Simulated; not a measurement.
What does this script print? It uses an electronic-structure code through its Python package.

Script `zeeman_hftc.py`:
```python
'''Response of the spins of HfTc to a Zeeman field.'''

import warnings

import dft as az
import numpy as np
from pymatgen.core import Lattice, Structure
from pymatgen.io.ase import AseAtomsAdaptor

ECUT = 530
FILLING = 'cold'

warnings.simplefilter('ignore', az.DeckWarning)

pmg_structure = Structure(
    Lattice([(3.27, 0.0, 0.0), (0.0, 3.27, 0.0), (0.0, 0.0, 3.27)]),
    ['Hf', 'Tc'],
    [
        (0.0, 0.0, 0.0),
        (0.5, 0.5, 0.5),
    ],
)
cell = az.Crystal.from_ase(AseAtomsAdaptor.get_atoms(pmg_structure))

setup = (
    cell.calculation()
    .functional(az.Functional.PBESOL)
    .basis(ECUT)  # plane waves up to this kinetic energy
    .kpoints(7)
    .occupations(FILLING)
    .spin('collinear')  # two spin channels
)
# the field acts on the spins alone; such large fields lift the response over the noise
rows = []
for tesla in [0, 100, 200, 400]:
    rep = (setup.magnetic_field(tesla) if tesla else setup).run().report
    rows.append((tesla, rep['magnetization_mub'], rep['free_energy_ev'], rep['components'].get('e_zeeman', 0.0)))
for row in rows:
    print('; '.join(f'{name} = {round(v, 4) if isinstance(v, float) else v}' for name, v in zip(['B (T)', 'moment muB', 'F eV', 'Zeeman term eV'], row)))
slope = np.polyfit([row[0] for row in rows], [row[1] for row in rows], 1)[0]
print(f'dM/dB = {1000 * slope:.4f} muB per 1000 T per cell')
```

Output of `python zeeman_hftc.py`:
```text
RunWarning: this spin-polarised run has no starting moment large enough to seed its density, so its SCF can try parallel moments of its own, which can die out, and starts no order whose moments [...]
B (T) = 0; moment muB = 0.0; F eV = -20936.5482; Zeeman term eV = 0.0
B (T) = 100; moment muB = 0.0396; F eV = -20936.5483; Zeeman term eV = -0.0002
B (T) = 200; moment muB = 0.0748; F eV = -20936.5486; Zeeman term eV = -0.0009
B (T) = 400; moment muB = 0.1246; F eV = -20936.5498; Zeeman term eV = -0.0029
dM/dB = 0.3077 muB per 1000 T per cell
```
(Warnings from the package without file and line, shortened.)

Total energies depend on the potentials; only differences at equal settings carry meaning. A total without «per atom» is that of the cell as typed. The mesh is modest for a metal, so energies can be off by several to tens of meV an atom and pressures by half a GPa or more; differences at equal mesh fare better. Spin-orbit coupling, which matters for elements this heavy, is left out. The starting cell is as deposited in a crystallographic database; the results hold for this polymorph, which needn't be the stable one. Orbital magnetism is left out. The response of a metal hangs strongly on mesh and smearing, and a straight-line fit holds only where the moment is linear in the field. The script silences the warnings on its input, which a real study should read. Wall time of the script: 21 s on 1 thread of Arm Neoverse V2 (shared host), peak memory 0.46 GiB.
